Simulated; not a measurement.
## Pressure against volume: ZrRu

```yaml
crystal:
  lattice:
    - [3.25000, 0.00000, 0.00000]
    - [0.00000, 3.25000, 0.00000]
    - [0.00000, 0.00000, 3.25000]
  atoms:
    - { symbol: Zr, position: [0.50000, 0.50000, 0.50000] }
    - { symbol: Ru, position: [0.00000, 0.00000, 0.00000] }
```

The cell is COD entry 1539013, as deposited and not checked against the literature; nothing was relaxed.

Methods: DFT, PBE, all-electron LAPW, scalar-relativistic; DFT, PBE, PAW with the program's default frozen-core files, scalar-relativistic.

For LAPW: a Γ-centred 13×13×13 k mesh, Fermi–Dirac smearing of 0.08 eV, basis error target 0.25 meV/atom, no spin polarisation. PAW takes a cutoff of 420 eV at this cell. The runs share mesh, smearing and spin set-up. Plane-wave (PAW) pressures include the program's estimate of the Pulay term.

The cell above is scaled evenly, with fractional coordinates and shape held.

```
V/V(cell)  V (Å³/atom)  P, LAPW (GPa)  P, PAW (GPa)
   0.9500       16.306          14.79         14.80
   0.9750       16.735              ?             ?
   1.0000       17.164           3.53          3.54
   1.0250       17.593          -1.11         -1.10
   1.0500       18.022          -5.19         -5.19
```

(1) Fill in the row V/V(cell) = 0.9750.

(2) What do Birch–Murnaghan fits to the pressures give?

Results:

(1) P, LAPW (GPa) = 8.80, P, PAW (GPa) = 8.82.

(2) LAPW: V0 = 17.49 Å³/atom, B0 = 183 GPa, B0′ = 4.2; PAW: V0 = 17.49 Å³/atom, B0 = 183 GPa, B0′ = 4.2.

Time and hardware: 10 timed runs behind this (inputs of 2 atoms) needed 4.4 to 49 s of wall time each (median 28 s), on one thread of Intel Xeon Platinum 8488C (Sapphire Rapids). Launch command: `dft run input.yaml --threads 1 --pin off --max-ram 2048MiB --backend cpu --events-out ev --progress --plain --runs-dir out`. The hosts were shared with other jobs. The program was a development build.
